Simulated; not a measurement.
## Al2Au: the effect of target pressure

Crystal: Al2Au.

```
CELL_PARAMETERS angstrom
0.00000 3.00000 3.00000
3.00000 0.00000 3.00000
3.00000 3.00000 0.00000
ATOMIC_POSITIONS crystal
Au 0.00000 0.00000 0.00000
Al 0.75000 0.75000 0.75000
Al 0.25000 0.25000 0.25000
```

Alike in all runs:

| Item | Value |
| --- | --- |
| Program | unnamed code |
| Task | relaxation of cell and atoms |
| Functional | PBEsol |
| Potentials or basis | built-in PAW |
| Cutoff | 420 eV (not typed: the program's choice for these potentials) |
| k mesh | 8 × 8 × 8 |
| Occupations | fermi-dirac, width 0.05 eV |
| Spin | no spin polarisation |

Each run relaxes the cell or the atoms first.

Q: One run gave: relaxed volume 15.83 Å³/atom. Which target pressure did it use?
A. 0 GPa
B. 5 GPa
C. 20 GPa
D. 2 GPa
E. 10 GPa

A: C.

| target pressure | relaxed volume (Å³/atom) |
| --- | --- |
| 0 GPa | 18.01 |
| 2 GPa | 17.71 |
| 5 GPa | 17.31 |
| 10 GPa | 16.74 |
| 20 GPa | 15.83 |
| 30 GPa | 15.14 |

Caveats: the plane-wave basis is chosen anew once the cell has moved, so the energies of steps on either side of that aren't comparable; the PAW data sets come from PBE, with cores solved anew for the run's functional, which leaves a small shift of forces and pressure; the volume moved by over 15 % (some runs).

Runs at the PBE level aren't shown here.

Time and hardware: 6 timed runs behind this (PBEsol cell relaxation; inputs of 3 atoms) took 3.4 to 6.3 s of wall time each (median 4.5 s), on 2 threads of Arm Neoverse V2. Launch command: `dft run input.yaml --threads 2 --pin off --max-ram 5632MiB --backend cpu --events-out ev --progress --plain --runs-dir out`. The hosts were shared, and the program was a development build.
